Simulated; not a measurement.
# CrSiTe₃: computed properties

These are results of DFT PBEsol, scalar-relativistic, plane waves, PAW, not measurements.

Cutoff 420 eV; k points 6×6×6 on the computed 10-atom cell (Γ-centred); Gaussian smearing, width 0.02 eV; collinear spin from starting moments 3.25 3.25 0 0 0 0 0 0 0 0 μB.

The structure is relaxed at this level of theory with its symmetry kept. Whether it is the stable form of this composition wasn't checked.

Space group R-3:H (No. 148). a = 6.742 Å, b = 6.742 Å, c = 20.454 Å, α = 90.00°, β = 90.00°, γ = 120.00°
```
atom site symmetry x y z
  Cr    6c        3.  0.3333  0.6667  0.0010
  Si    6c        3.  0.6667  0.3333  0.2777
  Te   18f         1  0.2996  0.9691  0.2506
```

Q: Formation energy from the elements' standard states (uncorrected)?

A: -0.127 eV/atom.

Q: Kohn–Sham band gap?

A: 0.43 eV, indirect from (0.188, 0.203, 0.219) to (-0.125, 0.188, -0.469) (the valley at (0.000, 0.335, -0.335) lies within 0.03 eV, so the order isn't resolved).

Q: Löwdin character of the top 1 eV of the valence band?

A: Te 5p 49 %, Cr 3d 40 %.

Q: Löwdin character of the lowest 1 eV of the conduction band?

A: Cr 3d 52 %, Te 5p 30 %, Si 3p 8 %, unprojected 5 % (semilocal functionals without a Hubbard U place empty 3d levels too low).

Q: Electron masses at the edge by Cartesian direction of the computed cell, whose vectors are (3.371, 1.946, 6.818), (-3.371, 1.946, 6.818), (0.000, -3.892, 6.818) Å (m_e; degenerate bands sorted by energy; no spin-orbit coupling)?

A: x: 0.82; y: 0.62; z: 10.

Q: Hole masses at the edge by Cartesian direction of the computed cell, whose vectors are (3.371, 1.946, 6.818), (-3.371, 1.946, 6.818), (0.000, -3.892, 6.818) Å (m_e; degenerate bands sorted by energy; no spin-orbit coupling)?

A: x: 0.69, 0.14, 0.49; y: 0.71, 0.25, 1.2; z: 4.5, 7.6, 6.6.

Q: Bader charges (e)?

A: Cr (2 in the cell) 0.83, Si (2 in the cell) 0.53, Te (6 in the cell) -0.46.

Q: Total moment?

A: 6.00 μB per cell.

Q: Site moments (μB; atoms counted from 1 over the whole cell)?

A: Cr (atom 1) 2.95, Cr (atom 2) 2.95, Te (atom 5) -0.06, Te (atom 6) -0.06, Te (atom 7) -0.06, Te (atom 8) -0.06, Te (atom 9) -0.06, Te (atom 10) -0.06.

Spin-orbit coupling is left out, which matters for the bands of heavy elements. Each cell of CrSiTe3 holds layers, and where no dispersion correction was added their binding is poorly described.

Only this magnetic start was tried.

Cost: 3 runs of about 19 core-minutes in all, on Intel Xeon Platinum 8488C (Sapphire Rapids) (shared hosts).